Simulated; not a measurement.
Runs of the program on TlCl. It takes space group Pm-3m (No. 221, cubic). Conventional cell: a = 3.834 Å, b = 3.834 Å, c = 3.834 Å, α = 90.00°, β = 90.00°, γ = 90.00°. Tl (site symmetry m-3m) is surrounded by 8 Cl at 3.32 Å. Around Cl (site symmetry m-3m) lie 8 Tl at 3.32 Å.

```tsv
task	level	potentials or basis	spin	cell	k mesh	cutoff (eV)	smearing	gap on the mesh (eV)	pressure (GPa)	relaxed volume (Å³/atom)
phonons	LDA	all-electron LAPW, scalar-relativistic	off	as given	5 × 5 × 5	155	fermi-dirac 0.05 eV	(a)	-	-
single point	PBE	all-electron LAPW, scalar-relativistic	off	as given	7 × 7 × 7	146	gaussian 0.024 eV	2.54	1.3	-
band structure	PBEsol	all-electron LAPW, relativistic spinors	SOC, no magnetisation	as given	5 × 5 × 5	145	fermi-dirac 0.05 eV	-	-1.6	-
relaxation of cell and atoms	PBEsol+D3(BJ)	all-electron LAPW, scalar-relativistic	off	relaxed	7 × 7 × 7	-	fermi-dirac 0.05 eV	(b)	0.0	25.47
relaxation of cell and atoms	PBE	all-electron LAPW, scalar-relativistic	off	relaxed	7 × 7 × 7	-	fermi-dirac 0.05 eV	2.60	0.0	29.60
band structure	BLYP	all-electron LAPW, scalar-relativistic	off	as given	7 × 7 × 7	145	fermi-dirac 0.05 eV	-	3.6	-
single point	PBE	all-electron LAPW, scalar-relativistic	off	as given	7 × 7 × 7	146	gaussian 0.03 eV	2.54	1.3	-
single point	PBE	all-electron LAPW, scalar-relativistic	off	as given	7 × 7 × 7	146	gaussian 0.014 eV	2.54	1.3	-
```

Alike in all rows: basis error allowed 0.001 eV/atom.

Question: Estimate the missing entries.

Answer: (a) 2.74; (b) 2.28.

Caveats: spin-orbit coupling is left out, which as a rule narrows the gap of such compounds by several tenths of an eV (some runs); an odd mesh through Γ misses points on the zone boundary, where band edges often lie (some runs); some modes are imaginary (some runs); spin-orbit coupling is left out, which moves the levels of the heavy elements (some runs).

A k mesh can miss the band edges, and rows without SOC leave out spin-orbit coupling on Tl.

Wall time of the runs: PBE single point (3 runs, 2 atoms), 3.9 s each; BLYP band structure (2 atoms), 8.8 s; PBE cell relaxation (2 atoms), 10 s; LDA phonon run, 14 s; PBEsol+D3(BJ) cell relaxation (2 atoms), 15 s; PBEsol band structure with spin-orbit coupling (2 atoms), 37 s. They ran on one thread of Arm Neoverse V2 or Intel Xeon Platinum 8259CL (Skylake/Cascade Lake). Launch command: `dft run input.yaml --threads 1 --pin off --max-ram 3072MiB --backend cpu --events-out ev --progress --plain --runs-dir out`. Each time covers all that its run computed. The hosts were shared, so the times are rough. The program was a development build.
